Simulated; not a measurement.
Runs of the program on SiTe2. Symmetry: P-3m1, No. 164, trigonal system. Conventional cell: a = 3.800 Å, b = 3.800 Å, c = 7.079 Å, α = 90.00°, β = 90.00°, γ = 120.00°. Te (site symmetry 3m) has 3 Si at 2.72 Å as nearest neighbours. Around Si (site symmetry -3m) lie 6 Te at 2.72 Å. The cell comes from a database or a generator and needn't be the stable form of this composition.

```csv
task,level,potentials or basis,cell,k mesh,cutoff (eV),smearing,points for each segment of the path,driver,mesh quality,gap on the mesh (eV),pressure (GPa),relaxed volume (Å³/atom),largest force (eV/Å)
projected density of states,PBEsol,built-in PAW,as given,5 × 5 × 2,420,fermi-dirac 0.05 eV,-,-,coarse,none,-1.4,-,0.08
band structure,PBEsol,JTH PAW,as given,8 × 8 × 4,540,fermi-dirac 0.05 eV,14,-,not flagged,none,-1.4,-,0.11
relaxation of cell and atoms,PBEsol,built-in PAW,relaxed,8 × 8 × 4,420,fermi-dirac 0.05 eV,-,-,not flagged,none,0.0,27.35,-
single point,PBEsol,built-in PAW,as given,8 × 8 × 4,420,gaussian 0.02 eV,-,-,not flagged,none,-1.6,-,0.08
band structure,wPBEh+D3(BJ),built-in PAW,as given,4 × 4 × 2,420,fermi-dirac 0.025 eV,4,chain,coarse,none,-2.8,-,(b)
band structure,HSE06,built-in PAW,as given,4 × 4 × 2,420,fermi-dirac 0.05 eV,4,-,coarse,none,-,-,(a)
relaxation of cell and atoms,BLYP+D3(BJ),built-in PAW,relaxed,8 × 8 × 4,420,fermi-dirac 0.05 eV,-,-,not flagged,none,0.0,26.51,-
```

Alike in all rows: no spin polarisation.

**Question.** Estimate the missing entries.

**Answer.** (a) 0.24; (b) 0.16.

Caveats: some runs use coarse meshes; the PAW data sets come from PBE, with cores solved anew for the run's functional, which leaves a small shift of forces and pressure (some runs); this functional lacks dispersion, which binds the layers, so the pressure and a relaxed spacing across them are unreliable (some runs); the plane-wave basis is chosen anew once the cell has moved, so the energies of steps on either side of that aren't comparable (some runs); the density of states is complete only up to the lowest level of the last band computed (some runs); the potentials were made for another functional, which shifts forces and pressure (some runs).

A k mesh can miss the band edges, and the runs leave out spin-orbit coupling on Te.

A gap of «none» marks a metal or a gap under the smearing width.

Not every run made on this cell is shown here.

Timing: 7 timed runs behind this (inputs of 3 atoms) needed 0.82 s to 2.2 min of wall time each (median 27 s), on 1 to 2 threads of various AMD EPYC, Arm Neoverse and Intel Xeon processors, plus one NVIDIA H100 GPU for one of the runs. Among them: PBEsol single point, 2.8 s on one thread; PBEsol band structure, 10 s on 2 threads; HSE06 band structure, 27 s on one NVIDIA H100 GPU, with 2 threads; PBEsol cell relaxation, 31 s on 2 threads; BLYP+D3(BJ) cell relaxation, 51 s on 2 threads; wPBEh+D3(BJ) band structure, 2.2 min on 2 threads. Each time covers all that its run computed. The hosts were shared, so the times are rough. The program was a development build.
